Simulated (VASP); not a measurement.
## AlPt: relaxation of cell and atoms with PBE

The system is AlPt.

```
Al Pt
1.0
     4.87893    0.00000    0.00000
     0.00000    4.87893    0.00000
     0.00000    0.00000    4.87893
Al Pt
4 4
Cartesian
  4.1180 4.1180 4.1180
  3.2004 0.7610 1.6785
  1.6785 3.2004 0.7610
  0.7610 1.6785 3.2004
  0.7565 0.7565 0.7565
  1.6829 4.1224 3.1960
  3.1960 1.6829 4.1224
  4.1224 3.1960 1.6829
```

The cell is a database's computed one.

* Program: VASP 6.6.1
* Task: relaxation of cell and atoms
* Functional: PBE
* Potentials or basis: VASP PAW PBE potentials, release 64 (Al, Pt)
* Cutoff: 600 eV
* k mesh: 8 × 8 × 8
* Occupations: gaussian, width 0.1 eV
* Spin: no spin polarisation
* Dipole correction: no
* Further INCAR settings: ALGO = Fast; EDIFF = 1e-06; IBRION = 2; EDIFFG = -0.005; NSW = 100; ISIF = 3

* Relaxed volume: 14.84 Å³/atom
* Relaxed cell: a = 4.915 Å, b = 4.915 Å, c = 4.915 Å, α = 90.00°, β = 90.00°, γ = 90.00°
* Space group after relaxing (to 0.05 Å): P2_13 (No. 198)
* Energy gained by relaxing: 4.3 meV/atom
* Ionic steps: 9
* Pressure after relaxing: 0.0 GPa
* Largest force after relaxing: 0.004 eV/Å
* Band gap on the k mesh: none (metal or under the smearing width)

Forces in eV/Å, atoms in the order of the input:
```
Al   0.000  0.000  0.000
Al   0.000  0.000  0.000
Al   0.000  0.000  0.000
Al   0.000  0.000  0.000
Pt  -0.003 -0.003 -0.003
Pt   0.003  0.003 -0.003
Pt  -0.003  0.003  0.003
Pt   0.003 -0.003  0.003
```

Step by step:
```
step  energy change (eV)  largest force (eV/Å)  pressure (GPa)  volume (Å³)
   1              0.0000                0.0200            4.42       116.14
   2              0.0493                0.0354           -6.04       123.00
   3             -0.0341                0.0102           -0.01       118.74
   4             -0.0341                0.0102            0.05       118.69
   5             -0.0342                0.0035            0.06       118.69
   6             -0.0342                0.0069            0.06       118.69
   7             -0.0342                0.0055            0.06       118.69
   8             -0.0342                0.0025            0.06       118.69
   9             -0.0342                0.0043           -0.03       118.75
```

Final structure:
```
Al Pt
1.0
     4.91528    0.00000    0.00000
     0.00000    4.91528    0.00000
     0.00000    0.00000    4.91528
Al Pt
4 4
Cartesian
  4.1487 4.1487 4.1487
  3.2242 0.7665 1.6911
  1.6911 3.2242 0.7665
  0.7665 1.6911 3.2242
  0.7614 0.7614 0.7614
  1.6962 4.1539 3.2191
  3.2191 1.6962 4.1539
  4.1539 3.2191 1.6962
```

Levels at points of the mesh, in eV from the Fermi level:
```
           k point  band 22  band 23  band 24  band 25  band 26  band 27  band 28  band 29  band 30  band 31
(0.00, 0.00, 0.00)    -1.68    -1.68    -1.68    -0.21    -0.21    -0.21     4.10     4.10     4.10     4.30
(0.50, 0.00, 0.00)    -2.25    -1.46    -1.46    -0.64    -0.64     1.20     1.20     2.62     2.62     4.44
(0.50, 0.50, 0.00)    -2.32    -2.13    -2.13     0.38     0.38     1.27     1.27     2.73     2.73     3.14
(0.50, 0.50, 0.50)    -2.42    -2.42    -2.42    -0.79    -0.79    -0.79    -0.79     6.43     6.43     6.43
```

It took 4.6 min on 1 thread of Intel(R) Xeon(R) 6975P-C (Granite Rapids), with other jobs on the host, peak memory 0.36 GiB.

Spin-orbit coupling is left out, which matters for the levels of Pt.
